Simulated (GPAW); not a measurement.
# HfPbO3 (Pm-3m) in GPAW: a series of runs

Runs on HfPbO3. Level: PBEsol. Tasks: relaxation of cell and atoms.

Everything below comes from runs of GPAW 26.7.0. Logs are shortened: lines on timing, memory, paths and dates and some standing lists are left out, and cuts for length are marked. The log counts tension as positive stress, the text compression.

**1. Starting point**

Symmetry: Pm-3m, No. 221, cubic system. The conventional cell has a = 4.155 Å, b = 4.155 Å, c = 4.155 Å, α = 90.00°, β = 90.00°, γ = 90.00°. Pb (site symmetry m-3m) has 12 O at 2.94 Å as nearest neighbours. Hf (site symmetry m-3m) has 6 O at 2.08 Å as nearest neighbours. O (site symmetry 4/mmm) has 2 Hf at 2.08 Å as nearest neighbours.

The cell comes from a database or a generator and needn't be the stable form of this composition.

**2. Relaxation of cell and atoms, PBEsol**

Contents of run.py:

```python
from ase import Atoms
from ase.filters import FrechetCellFilter
from ase.io import write
from ase.optimize import BFGS
from gpaw import GPAW, PW, setup_paths

setup_paths.insert(0, '.')

atoms = Atoms(['Pb', 'Hf', 'O', 'O', 'O'],
              cell=[[4.155481, 0.0, 0.0],
                    [0.0, 4.155481, 0.0],
                    [0.0, 0.0, 4.155481]],
              scaled_positions=[[0.0, 0.0, 0.0],
                                [0.5, 0.5, 0.5],
                                [0.5, 0.5, 0.0],
                                [0.5, 0.0, 0.5],
                                [0.0, 0.5, 0.5]],
              pbc=True)

calc = GPAW(mode=PW(800),
            xc='PBEsol',
            kpts={'size': (6, 6, 6), 'gamma': True},
            occupations={'name': 'fermi-dirac', 'width': 0.05},
            nbands=38,
            convergence={'density': 1e-05, 'forces': 0.0001},
            maxiter=150,
            txt='gpaw.txt')
atoms.calc = calc
opt = BFGS(FrechetCellFilter(atoms), trajectory='relax.traj', logfile='-')
done = opt.run(fmax=0.02, steps=60)
calc.write('gs.gpw')
write('result.traj', atoms)
print('Converged:', done)
print('Cell:', atoms.cell.cellpar().round(4))
print('Volume:', round(atoms.get_volume(), 4))
print(atoms.get_scaled_positions().round(5))
```

Potentials or basis: PAW data sets generated in the run's folder for this functional, pw.

Started as:

```bash
> gpaw-setup -f PBEsol Hf O Pb
> OMP_NUM_THREADS=1 python run.py
```

gpaw.txt:

```text
__  _  _
 | _ |_)|_||  |
 |__||  | ||/\| - 26.7.0

Input parameters:
  mode=PW(ecut=800.0),
  convergence={'density': 1e-05, 'forces': 0.0001},
  kpts=MonkhorstPack(size=(6, 6, 6), gamma=True),
  maxiter=150,
  nbands=38,
  occupations=Occupations(name='fermi-dirac', width=0.05),
  xc=XC(name='PBEsol')

Diagonalizing LCAO Hamiltonian
Converting LCAO to pw mode
    .---------.
   /|         |
  / |         |
 *  |         |
 |O |  Hf     |
 |  .---------.
 | /  O      /
 |/    O    /
 Pb--------*

Atoms  # Å, Bohr magnetons
|   | symbol |        x |        y |        z |    initial magnetic moments |
|---|--------|----------|----------|----------|-----------------------------|
| 0 |     Pb | 0.000000 | 0.000000 | 0.000000 | ( 0.0000,  0.0000,  0.0000) |
| 1 |     Hf | 2.077740 | 2.077740 | 2.077740 | ( 0.0000,  0.0000,  0.0000) |
| 2 |      O | 2.077740 | 2.077740 | 0.000000 | ( 0.0000,  0.0000,  0.0000) |
| 3 |      O | 2.077740 | 0.000000 | 2.077740 | ( 0.0000,  0.0000,  0.0000) |
| 4 |      O | 0.000000 | 2.077740 | 2.077740 | ( 0.0000,  0.0000,  0.0000) |

Unit cell  # Å
| periodic |        x |        y |        z |  lengths |    angles |
|----------|----------|----------|----------|----------|-----------|
|      yes | 4.155481 | 0.000000 | 0.000000 | 4.155481 | 90.000000 |
|      yes | 0.000000 | 4.155481 | 0.000000 | 4.155481 | 90.000000 |
|      yes | 0.000000 | 0.000000 | 4.155481 | 4.155481 | 90.000000 |

Number of symmetries: 48
Symmetry operations  # r_c * U_cc + t_c -> r_c
|    | kind |            matrix            |
|----|------|------------------------------|
|  0 |  E   |  1, 0, 0,  0, 1, 0,  0, 0, 1 |
|  1 |  σ   |  1, 0, 0,  0, 1, 0,  0, 0,-1 |
|  2 |  σ   |  1, 0, 0,  0, 0, 1,  0, 1, 0 |
|  3 |  C4  |  1, 0, 0,  0, 0, 1,  0,-1, 0 |
|  4 |  C4  |  1, 0, 0,  0, 0,-1,  0, 1, 0 |
|  5 |  σ   |  1, 0, 0,  0, 0,-1,  0,-1, 0 |
|  6 |  σ   |  1, 0, 0,  0,-1, 0,  0, 0, 1 |
|  7 |  C2  |  1, 0, 0,  0,-1, 0,  0, 0,-1 |
|  8 |  σ   |  0, 1, 0,  1, 0, 0,  0, 0, 1 |
[... 255 lines left out ...]
Gap: 2.303 eV
Transition (v -> c):
  (s=0, k=16, n=21, [0.50, 0.50, 0.00]) -> (s=0, k=10, n=22, [0.50, 0.00, 0.00])
Direct/indirect transitions are different
Direct gap: 2.341 eV
Transition at: (s=0, k=10, n=21, [0.50, 0.00, 0.00])

Stress tensor  # eV/Ang^3
|         x |         y |        z |
|-----------|-----------|----------|
|  0.025195 | -0.000000 | 0.000000 |
| -0.000000 |  0.025195 | 0.000000 |
|  0.000000 |  0.000000 | 0.025195 |

Forces  # eV/Ang
|       x |        y |       z |
|---------|----------|---------|
| 0.00000 |  0.00000 | 0.00000 |  # Pb   0
| 0.00000 |  0.00000 | 0.00000 |  # Hf   1
| 0.00000 | -0.00000 | 0.00000 |  # O    2
| 0.00000 |  0.00000 | 0.00000 |  # O    3
| 0.00000 |  0.00000 | 0.00000 |  # O    4

Interpolating wave functions to new cell

         O    Hf
            O
              O
       Pb

Atoms  # Å, Bohr magnetons
|   | symbol |        x |        y |        z |    initial magnetic moments |
|---|--------|----------|----------|----------|-----------------------------|
| 0 |     Pb | 0.000000 | 0.000000 | 0.000000 | ( 0.0000,  0.0000,  0.0000) |
| 1 |     Hf | 2.075595 | 2.075595 | 2.075595 | ( 0.0000,  0.0000,  0.0000) |
| 2 |      O | 2.075595 | 2.075595 | 0.000000 | ( 0.0000,  0.0000,  0.0000) |
| 3 |      O | 2.075595 | 0.000000 | 2.075595 | ( 0.0000,  0.0000,  0.0000) |
| 4 |      O | 0.000000 | 2.075595 | 2.075595 | ( 0.0000,  0.0000,  0.0000) |

Unit cell  # Å
| periodic |        x |        y |        z |  lengths |    angles |
|----------|----------|----------|----------|----------|-----------|
|      yes | 4.151190 | 0.000000 | 0.000000 | 4.151190 | 90.000000 |
|      yes | 0.000000 | 4.151190 | 0.000000 | 4.151190 | 90.000000 |
|      yes | 0.000000 | 0.000000 | 4.151190 | 4.151190 | 90.000000 |

Number of symmetries: 48
Symmetry operations  # r_c * U_cc + t_c -> r_c
|    | kind |            matrix            |
|----|------|------------------------------|
|  0 |  E   |  1, 0, 0,  0, 1, 0,  0, 0, 1 |
|  1 |  σ   |  1, 0, 0,  0, 1, 0,  0, 0,-1 |
|  2 |  σ   |  1, 0, 0,  0, 0, 1,  0, 1, 0 |
|  3 |  C4  |  1, 0, 0,  0, 0, 1,  0,-1, 0 |
|  4 |  C4  |  1, 0, 0,  0, 0,-1,  0, 1, 0 |
|  5 |  σ   |  1, 0, 0,  0, 0,-1,  0,-1, 0 |
|  6 |  σ   |  1, 0, 0,  0,-1, 0,  0, 0, 1 |
|  7 |  C2  |  1, 0, 0,  0,-1, 0,  0, 0,-1 |
|  8 |  σ   |  0, 1, 0,  1, 0, 0,  0, 0, 1 |
[... 253 lines left out ...]
Gap: 2.312 eV
Transition (v -> c):
  (s=0, k=16, n=21, [0.50, 0.50, 0.00]) -> (s=0, k=10, n=22, [0.50, 0.00, 0.00])
Direct/indirect transitions are different
Direct gap: 2.342 eV
Transition at: (s=0, k=10, n=21, [0.50, 0.00, 0.00])

Stress tensor  # eV/Ang^3
|        x |        y |        z |
|----------|----------|----------|
| 0.022055 | 0.000000 | 0.000000 |
| 0.000000 | 0.022055 | 0.000000 |
| 0.000000 | 0.000000 | 0.022055 |

Forces  # eV/Ang
|       x |       y |       z |
|---------|---------|---------|
| 0.00000 | 0.00000 | 0.00000 |  # Pb   0
| 0.00000 | 0.00000 | 0.00000 |  # Hf   1
| 0.00000 | 0.00000 | 0.00000 |  # O    2
| 0.00000 | 0.00000 | 0.00000 |  # O    3
| 0.00000 | 0.00000 | 0.00000 |  # O    4

Interpolating wave functions to new cell

         O    Hf
            O
              O
       Pb

Atoms  # Å, Bohr magnetons
|   | symbol |        x |         y |         z |    initial magnetic moments |
|---|--------|----------|-----------|-----------|-----------------------------|
| 0 |     Pb | 0.000000 |  0.000000 |  0.000000 | ( 0.0000,  0.0000,  0.0000) |
| 1 |     Hf | 2.060952 |  2.060952 |  2.060952 | ( 0.0000,  0.0000,  0.0000) |
| 2 |      O | 2.060952 |  2.060952 | -0.000000 | ( 0.0000,  0.0000,  0.0000) |
| 3 |      O | 2.060952 | -0.000000 |  2.060952 | ( 0.0000,  0.0000,  0.0000) |
| 4 |      O | 0.000000 |  2.060952 |  2.060952 | ( 0.0000,  0.0000,  0.0000) |

Unit cell  # Å
| periodic |        x |         y |        z |  lengths |    angles |
|----------|----------|-----------|----------|----------|-----------|
|      yes | 4.121903 | -0.000000 | 0.000000 | 4.121903 | 90.000000 |
|      yes | 0.000000 |  4.121903 | 0.000000 | 4.121903 | 90.000000 |
|      yes | 0.000000 | -0.000000 | 4.121903 | 4.121903 | 90.000000 |

Number of symmetries: 48
Symmetry operations  # r_c * U_cc + t_c -> r_c
|    | kind |            matrix            |
|----|------|------------------------------|
|  0 |  E   |  1, 0, 0,  0, 1, 0,  0, 0, 1 |
|  1 |  σ   |  1, 0, 0,  0, 1, 0,  0, 0,-1 |
|  2 |  σ   |  1, 0, 0,  0, 0, 1,  0, 1, 0 |
|  3 |  C4  |  1, 0, 0,  0, 0, 1,  0,-1, 0 |
|  4 |  C4  |  1, 0, 0,  0, 0,-1,  0, 1, 0 |
|  5 |  σ   |  1, 0, 0,  0, 0,-1,  0,-1, 0 |
|  6 |  σ   |  1, 0, 0,  0,-1, 0,  0, 0, 1 |
|  7 |  C2  |  1, 0, 0,  0,-1, 0,  0, 0,-1 |
|  8 |  σ   |  0, 1, 0,  1, 0, 0,  0, 0, 1 |
[... 254 lines left out ...]
Gap: 2.349 eV
Transition (v -> c):
  (s=0, k=10, n=21, [0.50, 0.00, 0.00]) -> (s=0, k=10, n=22, [0.50, 0.00, 0.00])
No difference between direct/indirect transitions

Stress tensor  # eV/Ang^3
|         x |         y |         z |
|-----------|-----------|-----------|
| -0.000731 | -0.000000 |  0.000000 |
| -0.000000 | -0.000731 |  0.000000 |
|  0.000000 |  0.000000 | -0.000731 |

Forces  # eV/Ang
|       x |        y |       z |
|---------|----------|---------|
| 0.00000 | -0.00000 | 0.00000 |  # Pb   0
| 0.00000 |  0.00000 | 0.00000 |  # Hf   1
| 0.00000 |  0.00000 | 0.00000 |  # O    2
| 0.00000 | -0.00000 | 0.00000 |  # O    3
| 0.00000 | -0.00000 | 0.00000 |  # O    4

# Writing to gs.gpw (mode='')
```

Run time: 2.3 min. Hardware: 1 thread of Arm Neoverse V2, shared host; peak memory 0.33 GiB.

What came out:

```
Free energy                            : -41.2107 eV
Relaxed volume                         : 14.01 Å³/atom
Relaxed cell                           : a = 4.122 Å, b = 4.122 Å, c = 4.122 Å, α = 90.00°, β = 90.00°, γ = 90.00°
Space group after relaxing (to 0.05 Å) : Pm-3m (No. 221)
Energy gained by relaxing              : 4.1 meV/atom
Ionic steps                            : 3
Pressure after relaxing                : 0.1 GPa
Band gap on the k mesh                 : 2.35 eV, direct
```

Step by step:
| step | energy change (eV) | largest force (eV/Å) | pressure (GPa) | volume (Å³) |
| --- | --- | --- | --- | --- |
| 1 | 0.0000 | 0.0000 | -4.04 | 71.76 |
| 2 | -0.0050 | 0.0000 | -3.53 | 71.53 |
| 3 | -0.0205 | 0.0000 | 0.12 | 70.03 |

Final structure:
```
Pb Hf O
1.0
     4.12190    0.00000    0.00000
     0.00000    4.12190    0.00000
     0.00000    0.00000    4.12190
Pb Hf O
1 1 3
Cartesian
  0.0000 0.0000 0.0000
  2.0610 2.0610 2.0610
  2.0610 2.0610 0.0000
  2.0610 0.0000 2.0610
  0.0000 2.0610 2.0610
```

Levels at points of the mesh, in eV from the valence-band top:
| k point | band 19 | band 20 | band 21 | band 22 | band 23 | band 24 | band 25 | band 26 |
| --- | --- | --- | --- | --- | --- | --- | --- | --- |
| (0.00, 0.00, 0.00) | -1.05 | -0.46 | -0.46 | -0.46 | 4.14 | 4.14 | 4.14 | 6.55 |
| (0.50, 0.00, 0.00) | -1.30 | -0.50 | -0.50 | 0.00 | 2.35 | 4.19 | 5.23 | 5.23 |
| (0.50, 0.50, 0.00) | -2.14 | -1.53 | -1.02 | -0.03 | 4.34 | 4.49 | 4.49 | 6.54 |
| (0.50, 0.50, 0.50) | -3.94 | -0.05 | -0.05 | -0.05 | 5.79 | 5.79 | 5.79 | 8.06 |

Caveat: the real-space grid changes only in steps as the cell moves; spin-orbit coupling is left out, which as a rule narrows the gap of such compounds by several tenths of an eV.

**3. Relaxation of cell and atoms, PBEsol, target pressure 2 GPa, at which the enthalpy is minimised**

run.py: that of step 2 with these lines changed.

```diff
@@ -4,2 +4,3 @@
 from ase.optimize import BFGS
+from ase.units import GPa
 from gpaw import GPAW, PW, setup_paths
@@ -28,3 +29,3 @@
 atoms.calc = calc
-opt = BFGS(FrechetCellFilter(atoms), trajectory='relax.traj', logfile='-')
+opt = BFGS(FrechetCellFilter(atoms, scalar_pressure=2 * GPa), trajectory='relax.traj', logfile='-')
 done = opt.run(fmax=0.02, steps=60)
```

Potentials or basis: PAW data sets generated in the run's folder for this functional, pw.

Started as:

```bash
> gpaw-setup -f PBEsol Hf O Pb
> OMP_NUM_THREADS=1 python run.py
```

Wall time 2.9 min (1 thread of Arm Neoverse V2, shared host); peak memory 0.31 GiB.

It converged, with:

| Property | Result |
| --- | --- |
| Free energy | -41.2056 eV |
| Relaxed volume | 13.86 Å³/atom |
| Relaxed cell | a = 4.108 Å, b = 4.108 Å, c = 4.108 Å, α = 90.00°, β = 90.00°, γ = 90.00° |
| Space group after relaxing (to 0.05 Å) | Pm-3m (No. 221) |
| Energy change on relaxing (the enthalpy is what falls) | -3.1 meV/atom |
| Ionic steps | 4 |
| Pressure after relaxing | 2.0 GPa |
| Band gap on the k mesh | 2.35 eV, direct |

Step by step:
```csv
step,energy change (eV),largest force (eV/Å),pressure (GPa),volume (Å³)
1,0.0000,0.0000,-4.04,71.76
2,-0.0073,0.0000,-3.28,71.43
3,-0.0140,0.0000,2.25,69.23
4,-0.0154,0.0000,1.99,69.32
```

Final structure:
```
Pb Hf O
1.0
     4.10796    0.00000    0.00000
     0.00000    4.10796    0.00000
     0.00000    0.00000    4.10796
Pb Hf O
1 1 3
Direct
  0.00000 0.00000 0.00000
  0.50000 0.50000 0.50000
  0.50000 0.50000 0.00000
  0.50000 0.00000 0.50000
  0.00000 0.50000 0.50000
```

Levels at points of the mesh, in eV from the valence-band top:
| k point | band 19 | band 20 | band 21 | band 22 | band 23 | band 24 | band 25 | band 26 |
| --- | --- | --- | --- | --- | --- | --- | --- | --- |
| (0.00, 0.00, 0.00) | -1.10 | -0.47 | -0.47 | -0.47 | 4.14 | 4.14 | 4.14 | 6.60 |
| (0.50, 0.00, 0.00) | -1.35 | -0.51 | -0.51 | 0.00 | 2.35 | 4.19 | 5.26 | 5.26 |
| (0.50, 0.50, 0.00) | -2.20 | -1.54 | -1.02 | -0.06 | 4.35 | 4.51 | 4.51 | 6.58 |
| (0.50, 0.50, 0.50) | -4.00 | -0.08 | -0.08 | -0.08 | 5.83 | 5.83 | 5.83 | 8.13 |

Caveat: the real-space grid changes only in steps as the cell moves; spin-orbit coupling is left out, which as a rule narrows the gap of such compounds by several tenths of an eV.

[end of part 1 of 2]
